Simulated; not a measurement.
Crystal: BaO.

```
Ba O
1.0
     3.81863    0.00000    0.00000
    -1.90932    3.30703    0.00000
     0.00000    0.00000    6.65420
Ba O
2 2
Cartesian
  1.9093 1.1023 4.9906
  0.0000 2.2047 1.6635
  0.0000 0.0000 0.0000
  0.0000 0.0000 3.3271
```

The cell comes from a database or a generator and needn't be the stable form of this composition.

Program: an electronic-structure code. Alike in all runs: task band structure; potentials or basis all-electron LAPW, scalar-relativistic; no spin polarisation; cell as given; k mesh 8 × 8 × 4; smearing fermi-dirac 0.05 eV; basis error allowed 0.002 eV/atom.

**Question.** Order these runs on this cell by their pressure, lowest first.
A. level PBEsol; cutoff (eV) 179
B. level r2SCAN; cutoff (eV) 180
C. level LDA; cutoff (eV) 179

**Answer.** C (-6.1 GPa), A (-3.7 GPa), B (-1.6 GPa).

Timing: 3 timed runs behind this (inputs of 4 atoms) needed 17 to 19 s of wall time each, on 2 threads of Arm Neoverse V1. The hosts were shared, and the program was a development build.
